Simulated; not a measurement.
# CaCd: strain energy, fitted

CaCd, Pm-3m, a = 3.816 Å. The structure is a Materials Project entry; whether it is the stable form wasn't checked. The program: r2SCAN, PAW, 500 eV, Γ-centred 12×12×12 mesh on 2 atoms, Gaussian smearing 0.10 eV; no spin polarisation. Series: uniaxial strain along a, with b, c and atoms relaxed; x is the strain in per cent. y is the free energy over the unstrained cell, V0 = 27.792 Å³/atom.

| x (%) | y (meV/atom) |
| --- | --- |
| -6.0 | 12.49 |
| -4.0 | 4.91 |
| -2.0 | 1.06 |
| 0.0 | 0.00 |
| 2.0 | ? |
| 4.0 | 2.96 |
| 6.0 | 6.95 |

Fit y = c2 x² + c3 x³ to the other rows, turn c2 into a modulus, and predict the missing energy.

Least squares on the rows shown. y = 0.2659 x² − 0.01301 x³. In eV per unit strain² c2 is 2.659; this is Young's modulus along the axis (E = ½ Y V0 ε²): 2 × 2.659 × 160.2 / (27.792) = 31 GPa. The unstrained cell keeps some stress along the strain, worth a slope of -0.07 meV/atom per %, which the form leaves out. With a term in x⁴ added, the coefficient of x² becomes 0.2273, 15 % less, which shows how far this figure hangs on the form. At x = 2.0 the fit asked for gives 0.96 meV/atom. The run gave 0.73 meV/atom, so the fit is 0.23 meV/atom too high, within the rms miss on the fitted rows (0.25 meV/atom): the form describes this series only roughly.

Wall time of the runs with 2 atoms in the input, where recorded: r2SCAN single point, 13 s; r2SCAN cell relaxation (6 runs), 66 to 70 s each. They ran on one thread (processor not recorded). This isn't a like-for-like benchmark. The program was a development build.
